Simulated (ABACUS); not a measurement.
Write the native input for ABACUS 3.10.1 that does the following.

* Task: single point
* Functional: PBE
* Potentials or basis: PseudoDojo NC SR 0.4.1 PBE standard
* Cutoff: 1361 eV
* Density cutoff: 5442 eV
* Basis: DZP LCAO (the cutoffs set its grid)
* k mesh: 9 × 9 × 5
* Occupations: fermi-dirac, width 0.05 eV
* Spin: no spin polarisation
* Orbital files: Sc Sc_confined-atom_8au_3s2p2d1f.orb, C C_confined-atom_6au_2s2p1d.orb
* Radial cutoff of the potentials (pseudo_rcut): 10 bohr
* SCF threshold on the density: 1e-07
* Max SCF steps: 100
* Eigensolver: genelpa
* Mixing: broyden
* Mixing share: 0.7
* Symmetry key: 1
* Bands: 17

Sc2C:

```
CELL_PARAMETERS angstrom
3.33284 0.00000 0.00000
-1.66642 2.88632 0.00000
0.00000 0.00000 5.64987
ATOMIC_POSITIONS crystal
Sc 0.33474 0.67270 0.27342
Sc 0.66439 0.32179 0.70835
C 0.00289 0.00530 0.49429
```

The cell comes from a database or a generator and needn't be the stable form of this composition.

The cell isn't the ideal one: atoms moved at random, drawn with an rms of 0.05 Å.

These files were run (other wordings do the same):

INPUT

```
INPUT_PARAMETERS
suffix              Sc2C
calculation         scf
basis_type          lcao
pseudo_dir          ./
orbital_dir         ./
symmetry            1
dft_functional      pbe
ecutwfc             100
pseudo_rcut         10
nspin               1
nbands              17
ks_solver           genelpa
smearing_method     fd
smearing_sigma      0.00367493
scf_thr             1e-07
scf_nmax            100
mixing_type         broyden
mixing_beta         0.7
cal_force           1
cal_stress          1
out_mul             1
```

STRU

```
ATOMIC_SPECIES
Sc 44.9559 Sc.upf
C 12.0110 C.upf

NUMERICAL_ORBITAL
Sc_confined-atom_8au_3s2p2d1f.orb
C_confined-atom_6au_2s2p1d.orb

LATTICE_CONSTANT
1.8897261246

LATTICE_VECTORS
3.3328371529 0.0000000000 0.0000000000
-1.6664185764 2.8863216411 0.0000000000
0.0000000000 0.0000000000 5.6498681600

ATOMIC_POSITIONS
Direct

Sc
0.0
2
0.3347380000 0.6727050000 0.2734190000 1 1 1
0.6643870000 0.3217890000 0.7083480000 1 1 1

C
0.0
1
0.0028860000 0.0052960000 0.4942880000 1 1 1
```

KPT

```
K_POINTS
0
Gamma
9 9 5 0 0 0
```

Potentials or basis: PseudoDojo NC SR 0.4.1 PBE standard, DZP LCAO (the cutoffs set its grid).

Run with:

```sh
$ OMP_NUM_THREADS=1 mpirun -np 4 abacus > log
```

It gave:

```
Pressure               : -0.1 GPa
Largest force          : 0.286 eV/Å
Band gap on the k mesh : none (metal or under the smearing width)
Mulliken charges       : Sc +0.26; C -0.51 e
```

Caveat: the atomic orbitals were generated for these runs and aren't a published set; Mulliken charges move with the basis; the basis of atomic orbitals isn't converged, which shifts pressures, moduli and gaps.

Wall time 13 s on 4 MPI ranks on INTEL(R) XEON(R) PLATINUM 8581C CPU @ 2.30GHz (Emerald Rapids), on a shared host, peak memory 0.6 GiB a rank.
